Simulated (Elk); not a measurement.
Si:

```
Si
1.0
     0.00000    2.72185    2.72185
     2.72185    0.00000    2.72185
     2.72185    2.72185    0.00000
Si
2
Direct
  0.50000 0.50000 0.50000
  0.75000 0.75000 0.75000
```

Base run:

```yaml
Program: Elk 11.2.3 (patched build)
Functional: TB-mBJ
Potentials_or_basis: APW+lo
rgkmax: 8
k_mesh: 8 × 8 × 8
Occupations: fermi-dirac, width 0.05 eV
Spin: no spin polarisation
```

Its results: band gap on the k mesh 1.29 eV, indirect (least direct gap 3.22 eV).

Problem. The run is repeated on the same cell with these changes: functional from TB-mBJ to PBEsol. What comes out?

Solution. Band gap on the k mesh 0.52 eV, indirect (least direct gap 2.52 eV).

Caveats: some core charge leaks from the spheres; this is a model potential without an energy functional, so only levels have meaning (some runs).

A k mesh can miss the band edges.

Wall times with 2 atoms in the input: PBEsol band structure, 6.5 s; TB-mBJ band structure, 18 s. They ran on 4 threads of Arm Neoverse V1. Launch command: `OMP_NUM_THREADS=4 elk`. This isn't a like-for-like benchmark. The hosts were shared, so the times are rough.
